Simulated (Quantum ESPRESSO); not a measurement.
The system is LaGaO3.

```xyz
5
Lattice="3.9135 0.0000 0.0000 0.0000 3.9135 0.0000 0.0000 0.0000 3.9135" Properties=species:S:1:pos:R:3 pbc="T T T"
La    1.9567    1.9567    1.9567
Ga    0.0000    0.0000    0.0000
O     1.9567    0.0000    0.0000
O     0.0000    0.0000    1.9567
O     0.0000    1.9567    0.0000
```

The cell comes from a database or a generator and needn't be the stable form of this composition.

* Program: Quantum ESPRESSO 7.5
* Task: single point
* Functional: PBE
* Potentials or basis: SSSP 1.3 efficiency PBE
* Cutoff: 952 eV
* Density cutoff: 7619 eV
* k mesh: 7 × 7 × 7
* Occupations: fermi-dirac, width 0.05 eV
* Spin: no spin polarisation

On this cell: pressure 0.0 GPa; largest force zero by symmetry; band gap on the k mesh 3.42 eV, indirect (least direct gap 3.61 eV).

The same run follows on a disturbed copy (atoms moved at random, drawn with an rms of 0.05 Å):

```
La Ga O
1.0
     3.91346    0.00000    0.00000
     0.00000    3.91346    0.00000
     0.00000    0.00000    3.91346
La Ga O
1 1 3
Direct
  0.50649 0.50496 0.50316
  0.00176 0.00611 0.00260
  0.48973 0.00427 0.00053
  0.99497 0.99375 0.49393
  0.00105 0.50069 0.99862
```

What does the disturbed cell give?

The energy moves by +5.9 meV/atom; pressure 0.4 GPa; largest force 0.854 eV/Å; band gap on the k mesh 3.42 eV, indirect (least direct gap 3.61 eV).

Forces in eV/Å, atoms in the order of the input:
```
La  -0.049  0.051 -0.010
Ga  -0.457 -0.249 -0.360
O    0.846 -0.030 -0.112
O   -0.150  0.038  0.582
O   -0.190  0.191 -0.100
```

Stress tensor (GPa, compression positive):
```
 0.61 -0.01 -0.04
-0.01  0.27 -0.03
-0.04 -0.03  0.28
```

Caveats: spin-orbit coupling is left out, which moves the levels of the heavy elements; an odd mesh through Γ misses points on the zone boundary, where band edges often lie.

Of two timed runs behind this (PBE single point; inputs of 5 atoms), the shorter needed 3.4 min of wall time and the longer 11 min, on one thread of Arm Neoverse V2. Launch command of the longer: `OMP_NUM_THREADS=1 pw.x -in pw.in > pw.out`. The hosts were shared with other jobs, which can slow a run.
